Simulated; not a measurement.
A plane-wave DFT run (scalar-relativistic PAW potentials unless the input names others): input and command.

```yaml
crystal:
  lattice:
    - [-3.38062423, 3.394865895, 3.08521648]
    - [3.38481163, -3.406710255, 3.10292324]
    - [3.38690088, 3.412986905, -3.09829834]
  atoms:
    - { symbol: Zr, position: [0.7518036489, 0.2524211758, 0.5052913577] }
    - { symbol: Zr, position: [0.0166538205, 0.0106344471, 0.0071545331] }
    - { symbol: Si, position: [0.2413352129, 0.7483943926, 0.4949719994] }
    - { symbol: Si, position: [0.5103048063, 0.5064891562, 0.0002376268] }
    - { symbol: O, position: [0.1312650616, 0.3115976331, 0.8183476162] }
    - { symbol: O, position: [0.0837235766, 0.7640970138, 0.6847899652] }
    - { symbol: O, position: [0.4922989118, 0.3069065552, 0.1842390344] }
    - { symbol: O, position: [0.076941907, 0.3878958497, 0.3116199031] }
    - { symbol: O, position: [0.6032634622, 0.9106091107, 0.6842117905] }
    - { symbol: O, position: [0.6809787113, 0.871924269, 0.1818279552] }
    - { symbol: O, position: [0.2357458192, 0.9271938743, 0.3118212048] }
    - { symbol: O, position: [0.6756802049, 0.5018346925, 0.8154870138] }
basis:
  ecutwfc: 420
kpoints:
  mp_grid: { grid: [6, 6, 6] }
hamiltonian:
  xc: pbe
  hubbard: { sites: [{ species: Zr, l: d, u_eff: -5.0 }] }
scf:
  occupations: { method: gaussian, width: 0.02 }
  max_iter: 100
output:
  forces: true
  eigenvalues: true
  stress: true
```

```bash
dft run input.yaml --threads 2 --pin off --max-ram 3584MiB --backend cpu --events-out ev --progress --plain --runs-dir out
```

Abridged log:
```
Basis set: ecut = 420 eV, 2835 PW (Γ), exchange–correlation on 80×80×80 points (8 copies of the dense FFT grid, shifted against one another)
Bands: 52, of which v1, the nominal top of the filled ones, is band 40 counted from 1 (39 counted from 0)
Symmetry: 1 space group operations
k-points: 112 of 216 (time reversal used)
SCF iter   1: F=—  HF=-14207.336654 eV  |F-HF|=—  |Δ(HF+E_count)|=         —  Δρ=6.97e-2  dr2=1.21e1  ethr=3.10e-3  ⟨swp⟩=6.0  Hψ=23252  notcnv=0  defer=14
SCF iter   2: F=—  HF=-14204.433126 eV  |F-HF|=—  |Δ(HF+E_count)|=    2.90e0  Δρ=3.50e-2  dr2=2.13e0  ethr=3.10e-3  ⟨swp⟩=3.2  Hψ=14558  notcnv=0  defer=543
SCF iter   3: F=—  HF=-14204.087909 eV  |F-HF|=—  |Δ(HF+E_count)|=   3.45e-1  Δρ=1.32e-2  dr2=1.87e-1  ethr=2.66e-3  ⟨swp⟩=2.3  Hψ=8809  notcnv=0  defer=543
SCF iter   4: F=—  HF=-14204.116527 eV  |F-HF|=—  |Δ(HF+E_count)|=   2.86e-2  Δρ=9.41e-3  dr2=1.15e-1  ethr=2.34e-4  ⟨swp⟩=2.5  Hψ=9704  notcnv=0  defer=543
SCF iter   5: F=—  HF=-14204.096377 eV  |F-HF|=—  |Δ(HF+E_count)|=   2.02e-2  Δρ=1.49e-3  dr2=3.33e-3  ethr=1.44e-4  ⟨swp⟩=2.7  Hψ=9743  notcnv=0  defer=519
SCF iter   6: F=—  HF=-14204.100020 eV  |F-HF|=—  |Δ(HF+E_count)|=   3.64e-3  Δρ=6.74e-4  dr2=4.86e-4  ethr=4.16e-6  ⟨swp⟩=2.0  Hψ=9673  notcnv=0  defer=519
SCF iter   7: F=—  HF=-14204.100066 eV  |F-HF|=—  |Δ(HF+E_count)|=   4.56e-5  Δρ=2.89e-4  dr2=1.13e-4  ethr=6.07e-7  ⟨swp⟩=2.0  Hψ=8886  notcnv=0  defer=519
SCF iter   8: F=—  HF=-14204.100064 eV  |F-HF|=—  |Δ(HF+E_count)|=   2.05e-6  Δρ=5.14e-5  dr2=2.68e-6  ethr=1.42e-7  ⟨swp⟩=2.0  Hψ=8105  notcnv=0  defer=519
SCF iter   9: F=—  HF=-14204.100069 eV  |F-HF|=—  |Δ(HF+E_count)|=   4.94e-6  Δρ=1.98e-5  dr2=6.07e-7  ethr=3.35e-9  ⟨swp⟩=2.0  Hψ=9849  notcnv=0  defer=519
SCF iter  10: F=—  HF=-14204.100069 eV  |F-HF|=—  |Δ(HF+E_count)|=   1.22e-7  Δρ=9.20e-6  dr2=1.07e-7  ethr=7.59e-10  ⟨swp⟩=2.0  Hψ=8126  notcnv=0  defer=519
SCF iter  11: F=-14204.100069 eV  HF=-14204.100069 eV  |F-HF|=2.04e-9  |Δ(HF+E_count)|=   2.96e-8  Δρ=3.65e-6  dr2=1.99e-8  ethr=1.25e-10  ⟨swp⟩=12.0  Hψ=25718  notcnv=0
SCF 1 converged in 11 iterations: F = -14204.100069 eV  dr2 = 1.99e-8
SCF converged after 11 iterations
Free energy (F): -14204.100069 eV
Harris-Foulkes:  -14204.100069 eV  (|F-HF|=2.04e-9)
Internal energy: -14204.100069 eV  (E = F + TS)
E sigma→0 (E₀):  -14204.100069 eV
Fermi energy:    8.608796 eV
--- Forces (eV/Å), atoms counted from 1 ---
  atom   1  Zr    -0.49216229     0.17380844    -0.26788063
  atom   2  Zr     0.19931871    -0.90461698    -0.51845907
  atom   3  Si    -1.27181856     1.01708437     1.39755842
  atom   4  Si     1.47756862    -0.28351431    -2.17182201
  atom   5  O      0.04622335     0.54753436     1.08561148
  atom   6  O      0.87189031    -0.22149485    -1.64215023
  atom   7  O      0.02265293    -0.71165716     1.80773512
  atom   8  O      0.59273425    -0.27650112    -0.38527160
  atom   9  O      0.13279480    -0.85872538     0.89180165
  atom  10  O     -0.27064775     0.37518170    -0.72560907
  atom  11  O     -0.03594212     0.73011235     0.01820881
  atom  12  O     -1.27260889     0.41278750     0.51034218
--- Stress (GPa, compression-positive) ---
       -8.328219       0.108196      -2.717175
        0.108196     -15.670830       0.486020
       -2.717174       0.486020     -15.512591
  P = ⅓ Tr σ = -13.1705 GPa (-131.705 kbar)
Occupation matrices written to <dir>
```

Task: Find the fault.

Result: The fault is an enormous or negative U (hamiltonian.hubbard: not typed → {"sites": [{"species": "Zr", "l": "d", "u_eff": -5.0}]}, the first being the value of the sound run). Setting it back cures it. The run converged all the same, with an energy at zero smearing 706 meV/atom below the reference's (the Hamiltonian itself differs), pressure -13.17 GPa, largest force 2.642 eV/Å, gap on the mesh 3.54 eV, so convergence alone doesn't show that an input is right. A reference run from the same start on usual settings converged with pressure -11.25 GPa, largest force 2.663 eV/Å, gap on the mesh 4.07 eV.

Time: 65 s on 2 threads of Arm Neoverse V1, on a shared host, peak memory 1.2 GiB.